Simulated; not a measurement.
# Varying the input for CaZn

All trials start from this input:

```yaml
crystal:
  lattice:
    - [0.0, 3.088715, 3.088715]
    - [3.088715, 0.0, 3.088715]
    - [3.088715, 3.088715, 0.0]
  atoms:
    - { symbol: Ca, position: [0.0, 0.0, 0.0] }
    - { symbol: Zn, position: [0.5, 0.5, 0.5] }
basis:
  ecutwfc: 420
kpoints:
  mp_grid: { grid: [4, 4, 4] }
hamiltonian:
  xc: pbe
scf:
  occupations: { method: gaussian, width: 0.1 }
output:
  forces: true
  stress: true
  eigenvalues: true
```

Command:

```bash
dft run input.yaml --threads 1 --pin off --max-ram 1331MiB --backend cpu --events-out ev --progress --plain --runs-dir out
```

The run converges in 7 SCF iterations on 8 irreducible k-points: pressure -0.22 GPa, no gap.

These settings were drawn at random to show what each does; none of the numbers is a converged property of the crystal. Each trial's input is given as a difference from the reference's; energies are extrapolated to zero smearing where there is one, and pressure is positive in compression.

Problem. Trial 1:

```diff
 hamiltonian:
+  hubbard: { sites: [{ species: Zn, l: d, u: 7.1, j: 0.95 }] }
```

How does this run end?

Solution. The run converges in 8 SCF iterations on 8 irreducible k-points: pressure -0.10 GPa, no gap. It warns that the count of filled bands differs between k-points. Under a U the state reached may not be the lowest.

Problem. Trial 2 (origin moved):

```diff
 crystal:
   atoms:
-    - { symbol: Ca, position: [0.0, 0.0, 0.0] }
-    - { symbol: Zn, position: [0.5, 0.5, 0.5] }
+    - { symbol: Ca, position: [0.761, 0.348, 0.88] }
+    - { symbol: Zn, position: [1.261, 0.848, 1.38] }
+  symmetry: { detect: true }
 basis:
-  ecutwfc: 420
+  ecutwfc: 620
+  ecutrho_ratio: 12
 kpoints:
-  mp_grid: { grid: [4, 4, 4] }
+  mp_grid: { kspacing: 1.3 }
 scf:
+  max_iter: 100
```

What happens?

Solution. The run converges in 6 SCF iterations on 3 irreducible k-points: energy 382 meV per atom below the reference, pressure -1.37 GPa, no gap.

Problem. Trial 3:

```diff
 basis:
-  ecutwfc: 420
+  ecutwfc: "13 Ha"
 hamiltonian:
-  xc: pbe
+  xc: pw92
 scf:
-  occupations: { method: gaussian, width: 0.1 }
+  occupations: { method: fermi_dirac, width: 0.057 }
+  max_iter: 80
+  convergence: { dr2_threshold: "1e-9 eV" }
```

What does the program give?

Solution. The run converges in 8 SCF iterations on 8 irreducible k-points: pressure -3.12 GPa, no gap. It warns that the cutoff lies under the recommended one, 420 eV for these potentials; that the SCF threshold is loose for the stress.

Problem. Trial 4:

```diff
 basis:
-  ecutwfc: 420
+  ecutwfc: 280
+  precision: f64
 hamiltonian:
+  hubbard: { sites: [{ species: Zn, l: d, u: 5.3, j: 0.46 }] }
 output:
+  optics: { e_range: [0, 10], sigma: 0.2 }
```

What does the program give?

Solution. The run converges in 10 SCF iterations on 8 irreducible k-points: pressure -0.03 GPa, no gap. It warns that the cutoff lies under the recommended one, 420 eV for these potentials; that the count of filled bands differs between k-points; that optics were asked on partly filled bands.

Problem. Trial 5 (volume scaled):

```diff
 crystal:
   lattice:
-    - [0.0, 3.088715, 3.088715]
-    - [3.088715, 0.0, 3.088715]
-    - [3.088715, 3.088715, 0.0]
+    - [0.0, 3.098976587, 3.098976587]
+    - [3.098976587, 0.0, 3.098976587]
+    - [3.098976587, 3.098976587, 0.0]
 basis:
-  ecutwfc: 420
+  ecutwfc: "19 Ha"
 kpoints:
-  mp_grid: { grid: [4, 4, 4] }
+  mp_grid: { grid: [2, 2, 2] }
 scf:
+  lower_state_search: "off"
+  eigensolver: { kind: davidson }
+  max_iter: 100
+accuracy: high
```

How does this run end?

Solution. The run converges in 10 SCF iterations on 3 irreducible k-points: energy 379 meV per atom below the reference, pressure -1.63 GPa, no gap.

Problem. Trial 6:

```diff
 kpoints:
-  mp_grid: { grid: [4, 4, 4] }
+  mp_grid: { grid: [2, 2, 2] }
 scf:
+  max_iter: 80
+  convergence: { dr2_threshold: "1e-4 eV" }
```

What does the program give?

Solution. The run converges in 6 SCF iterations on 3 irreducible k-points: energy 381 meV per atom below the reference, pressure -1.38 GPa, no gap. It warns that the SCF threshold is loose for the forces; that the SCF threshold is loose for the stress.

Cost: 7 timed runs behind this (inputs of 2 atoms) took 1.5 to 22 s of wall time each (median 2.7 s), on one thread (processor not recorded). For example: PBE single point (4 runs), 1.5 to 4.5 s each; PBE+U single point (2 runs), 3.2 to 22 s each. This isn't a like-for-like benchmark. The program was a development build.
